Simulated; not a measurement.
Crystal: SnAs.

```
CELL_PARAMETERS angstrom
0.00000 2.84050 2.84050
2.84050 0.00000 2.84050
2.84050 2.84050 0.00000
ATOMIC_POSITIONS crystal
Sn 0.00000 0.00000 0.00000
As 0.50000 0.50000 0.50000
```

```yaml
Program: an electronic-structure code
Task: relaxation of cell and atoms
Functional: RPBE
Dispersion: D3(BJ)
Potentials_or_basis: built-in PAW
Cutoff: "420 eV (not typed: the program's choice for these potentials)"
k_mesh: 8 × 8 × 8
Occupations: fermi-dirac, width 0.05 eV
Spin: no spin polarisation
```

At the start: volume 22.92 Å³/atom.

Q: Where does the relaxation end?

A: It ends after 3 steps and the volume is 19.73 Å³/atom (-13.9 %); space group Fm-3m (No. 225, to 0.05 Å).

Step by step:
```tsv
step	energy change (eV)	largest force (eV/Å)	volume (Å³)
1	0.0000	0.0000	45.84
2	-0.2860	0.0000	39.45
3	-0.2841	0.0000	39.45
```

Final structure:
```
CELL_PARAMETERS angstrom
0.00000 2.70203 2.70203
2.70203 0.00000 2.70203
2.70203 2.70203 0.00000
ATOMIC_POSITIONS crystal
Sn 0.00000 0.00000 0.00000
As 0.50000 0.50000 0.50000
```

Caveat: the plane-wave basis is chosen anew once the cell has moved, so the energies of steps on either side of that aren't comparable; the volume moved by -14 % from the deposited cell, more than functionals usually miss; the PAW data sets come from PBE, with cores solved anew for the run's functional, which leaves a small shift of forces and pressure.

The RPBE+D3(BJ) cell relaxation behind this (2 atoms in its input) needed 2.5 s on 2 threads of Arm Neoverse V1, with a peak memory of 0.34 GiB. Launch command: `dft run input.yaml --threads 2 --pin off --max-ram 5632MiB --backend cpu --events-out ev --progress --plain --runs-dir out`. The host was shared with other jobs. The program was a development build.
